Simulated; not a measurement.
AgI:

```
I Ag
1.0
     0.00000    3.08450    3.08450
     3.08450    0.00000    3.08450
     3.08450    3.08450    0.00000
I Ag
1 1
Cartesian
  3.0845 3.0845 3.0845
  0.0000 0.0000 0.0000
```

Measurements of this composition are mostly on another form, of space group No. 229.

* Program: an electronic-structure code
* Task: single point
* Functional: PBE
* Potentials or basis: all-electron LAPW, scalar-relativistic
* Cutoff: 196 eV (chosen from the basis error)
* Basis error allowed: 0.001 eV/atom
* k mesh: 8 × 8 × 8
* Occupations: fermi-dirac, width 0.05 eV
* Spin: no spin polarisation

On this cell: pressure -0.2 GPa; largest force zero by symmetry; band gap on the k mesh 0.74 eV, indirect (least direct gap 2.26 eV).

The same run follows on a disturbed copy (atoms moved at random, drawn with an rms of 0.05 Å):

```
I Ag
1.0
     0.00000    3.08450    3.08450
     3.08450    0.00000    3.08450
     3.08450    3.08450    0.00000
I Ag
1 1
Direct
  0.49025 0.50137 0.50431
  0.01585 0.99614 0.99429
```

Task: What changes?

Result: The energy moves by +1.0 meV/atom; pressure -0.1 GPa; largest force 0.043 eV/Å; band gap on the k mesh 0.74 eV, indirect (least direct gap 2.24 eV).

Forces in eV/Å, atoms in the order of the input:
```
I   -0.022  0.022  0.030
Ag   0.022 -0.022 -0.030
```

Caveats: spin-orbit coupling is left out, which moves the levels of the heavy elements.

A k mesh can miss the band edges.

Time and hardware: of two timed runs behind this (PBE single point; inputs of 2 atoms), the shorter took 4.1 s of wall time and the longer 45 s, on one thread of AMD EPYC 9R45 (Zen 5). Launch command: `dft run input.yaml --threads 1 --pin off --max-ram 2560MiB --backend cpu --events-out ev --progress --plain --runs-dir out`. The hosts were shared, so the times are rough. The program was a development build.
